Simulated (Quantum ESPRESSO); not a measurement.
## CaH2O2 (Portlandite): equation of state with LDA

Crystal: CaH2O2 (Portlandite).

```xyz
5
Lattice="3.5890 0.0000 0.0000 -1.7945 3.1082 0.0000 0.0000 0.0000 4.9110" Properties=species:S:1:pos:R:3 pbc="T T T"
Ca    0.0000    0.0000    0.0000
O     1.7945    1.0361    1.1497
O     0.0000    2.0721    3.7613
H     1.7945    1.0361    2.1044
H     0.0000    2.0721    2.8066
```

```json
{
 "Program": "Quantum ESPRESSO 7.5",
 "Task": "equation of state",
 "Functional": "LDA",
 "Potentials or basis": "GBRV 1.5 LDA",
 "Cutoff": "612 eV",
 "Density cutoff": "4898 eV",
 "k mesh": "9 × 9 × 6",
 "Occupations": "fermi-dirac, width 0.05 eV",
 "Spin": "no spin polarisation"
}
```

```json
{
  "Equilibrium volume": "10.81 Å³/atom",
  "Bulk modulus at fixed shape and positions": "97 GPa",
  "Pressure derivative of the bulk modulus": "4.1"
}
```

Energy against volume, from the lowest point:
```
volume (Å³/atom)  energy (meV/atom)
          10.299               7.88
          10.518               2.40
          10.738               0.00
          10.957               0.41
          11.176               3.33
          11.395               8.52
          11.614              15.78
```

All runs of the series together: 2.5 min on 2 threads of Intel(R) Xeon(R) Platinum 8259CL CPU @ 2.50GHz (Skylake/Cascade Lake), with other jobs on the host.

Caveat: the cell was scaled at fixed shape and fractional positions, which overstates the stiffness of a crystal with free parameters, most of all of layers and chains.
